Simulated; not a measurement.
**³³S NMR of the central transition in K3NaS2O8**

Cell: a Materials Project structure (computed, not necessarily an observed phase) whose atoms were relaxed with PBE, the cell held.

Space group P-3m1 (No. 164); a = 5.7654, c = 7.4123 Å, γ = 120.00°.

```
site  Wyckoff  site symmetry       x       y       z
  K1       2d            3m.  0.3333  0.6667  0.1795
  K2       1b           -3m.  0.0000  0.0000  0.5000
  Na       1a           -3m.  0.0000  0.0000  0.0000
   S       2d            3m.  0.6667  0.3333  0.2669
  O7       6i            .m.  0.1920  0.8080  0.8043
 O13       2d            3m.  0.6667  0.3333  0.4661
```

One atom of each set is listed.

Level of theory: DFT, PBE, plane waves and PAW, scalar-relativistic, 420 eV cutoff, Γ-centred 5×5×3 k-points, Fermi–Dirac smearing 0.02 eV.

³³S has I = 3/2 and Q = -69.40 mb (Pyykkö 2018); at 9.4 T its Larmor frequency is ν₀ = 30.8 MHz. Only the quadrupole interaction is simulated: positions count from each site's isotropic chemical shift, and J coupling is left out, as are shift anisotropy and dipolar coupling, which fast spinning averages.

Problem. Simulate the second-order pattern (fast magic-angle spinning, Gaussian broadening 0.2 kHz) of site S (4 O at 1.48–1.51 Å).

Solution. The calculation gives C_Q = 2.26 MHz and η = 0.00, so ν_Q = 1.13 MHz and the centre of gravity lies at -135 ppm (-4.14 kHz).

offset (kHz), height and a bar:
```
  -10.786          0 
  -10.533          0 
  -10.279          3 #
  -10.026          4 #
   -9.773          4 #
   -9.519          4 #
   -9.266          4 #
   -9.013          5 #
   -8.759          5 #
   -8.506          5 #
   -8.253          5 #
   -7.999          5 ##
   -7.746          5 ##
   -7.493          5 ##
   -7.239          5 ##
   -6.986          6 ##
   -6.732          7 ##
   -6.479         69 #####################
   -6.226         68 ####################
   -5.972         47 ##############
   -5.719         40 ############
   -5.466         36 ###########
   -5.212         34 ##########
   -4.959         32 ##########
   -4.706         32 ##########
   -4.452         31 #########
   -4.199         31 #########
   -3.946         31 #########
   -3.692         32 ##########
   -3.439         33 ##########
   -3.186         34 ##########
   -2.932         36 ###########
   -2.679         38 ###########
   -2.426         42 #############
   -2.172         48 ###############
   -1.919         60 ##################
   -1.665        100 ##############################
   -1.412         66 ####################
   -1.159          1 
   -0.905          0
```

An axis of threefold or higher order runs through S, so V_zz lies along it and η is zero.

The relaxation (4 steps) took 31 s of wall time (31 s of CPU time) and 0.56 GiB at its peak, on 1 thread of Intel Xeon 6975P-C (Granite Rapids) (x86_64; 48 cores open to the job, memory cap 2.5 GiB, no GPU), a shared host with a load of 0.7 a core.
